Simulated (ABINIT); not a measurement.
A calculation with ABINIT 10.8.3 (patched build) of ScAs (ASE script, Cartesian positions):

run.py

```python
import json, os
import numpy as np
from ase.units import GPa
from ase.calculators.abinit import Abinit, AbinitProfile
from ase.io import read

atoms = read('ScAs.xyz')

profile = AbinitProfile(command='abinit', pp_paths=[os.path.abspath('pseudos')])
params = dict(
    pps='pawxml', xc='PBE',
    ecut=408.1708,
    pawecutdg=816.3416,
    kptopt=1,
    ngkpt=[8, 8, 8],
    nshiftk=1,
    shiftk=[0.0, 0.0, 0.0],
    ixc=11,
    nband=17,
    occopt=3,
    tsmear=0.05,
    nstep=100,
    tolvrs=1e-09,
    prtwf=0,
    prtden=0,
)

atoms.calc = Abinit(profile=profile, directory='run', **params)
energy = atoms.get_potential_energy()
forces = atoms.get_forces()
stress = atoms.get_stress()
print(f'energy {energy:.6f} eV')
print('forces (eV/A)')
print(np.round(forces, 5))
print('stress (GPa, Voigt, tension positive)', np.round(stress / GPa, 4))
json.dump(dict(energy=energy, forces=forces.tolist(), stress=stress.tolist(), cell=atoms.cell.tolist(), frac=atoms.get_scaled_positions(wrap=False).tolist()), open('results.json', 'w'))
```

Contents of ScAs.xyz:

```xyz
2
Lattice="0.0000000000 2.7320000000 2.7320000000 2.7320000000 0.0000000000 2.7320000000 2.7320000000 2.7320000000 0.0000000000" Properties=species:S:1:pos:R:3 pbc="T T T"
As     2.7320000000      2.7320000000      2.7320000000
Sc     0.0000000000      0.0000000000      0.0000000000
```

Potentials or basis: JTH PAW PBE v2.0.

Command:

```sh
$ python run.py
```

Task: Write the same calculation in another form: native input, structure from a POSCAR.

Result: As run:

run.abi

```
# Pseudopotentials
pp_dirpath "./"
pseudos "As.GGA_PBE-JTH.xml, Sc.GGA_PBE-JTH.xml"

# Structure
structure "poscar:POSCAR"
natom 2

# Plane-wave basis
ecut 15.0
pawecutdg 30.0

# k points
kptopt 1
ngkpt 8 8 8
nshiftk 1
shiftk 0.0 0.0 0.0

# Exchange and correlation
ixc 11

# Bands and occupations
nband 17
occopt 3
tsmear 0.05 eV

# SCF cycle
nstep 100
tolvrs 1.0e-9

# Output
iomode 3
prtwf 0
prtden 0
prteig 0
prtebands 0
```

File POSCAR:

```
ScAs
1.0
    0.0000000000      2.7320000000      2.7320000000
    2.7320000000      0.0000000000      2.7320000000
    2.7320000000      2.7320000000      0.0000000000
As Sc
1 1
Direct
    0.5000000000      0.5000000000      0.5000000000  As
    0.0000000000      0.0000000000      0.0000000000  Sc
```

Potentials or basis: JTH PAW PBE v2.0.

The run is started by

```sh
$ abinit run.abi > log 2>&1
```

Both were run:

|  | ASE script, Cartesian positions | native input, structure from a POSCAR |
| --- | --- | --- |
| Pressure | 0.9 GPa | 0.9 GPa |
| Band gap on the k mesh | none (metal or under the smearing width) | none (metal or under the smearing width) |
| Valence electrons inside the program's atomic spheres | As 12.73; Sc 9.13 | As 12.73; Sc 9.13 |

Keys that steer only the numerical path or the files written may differ.

Time and hardware: of two timed runs behind this (PBE single point; inputs of 2 atoms), the shorter needed 23 s of wall time and the longer 24 s, on one thread of Intel Xeon Platinum 8259CL (Skylake/Cascade Lake). The hosts were shared with other jobs, which can slow a run.
